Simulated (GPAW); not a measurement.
CdO (Monteponite): equation of state with BLYP+D3

CdO (Monteponite):

```
Cd O
1.0
     0.00000    2.34950    2.34950
     2.34950    0.00000    2.34950
     2.34950    2.34950    0.00000
Cd O
1 1
Direct
  0.00000 0.00000 0.00000
  0.50000 0.50000 0.50000
```

```yaml
Program: GPAW 26.7.0
Task: equation of state
Functional: BLYP
Dispersion: D3
Potentials_or_basis: PAW data sets generated in the run's folder for this functional
Cutoff: 800 eV
Basis: pw
k_mesh: 8 × 8 × 8
Occupations: fermi-dirac, width 0.05 eV
Spin: no spin polarisation
```

- Equilibrium volume: 13.85 Å³/atom (rough: see the caveat)
- Bulk modulus: 106 GPa (rough)

Energy against volume, from the lowest point:
```csv
volume (Å³/atom),energy (meV/atom)
12.191,84.00
12.451,57.32
12.710,36.46
12.970,20.80
13.229,9.86
13.488,3.05
13.748,0.00
```

Wall time 54 s on 1 thread of Intel(R) Xeon(R) 6975P-C (Granite Rapids), on a shared host, peak memory 0.25 GiB.

Caveat: the minimum lies near or beyond the end of the volumes run.
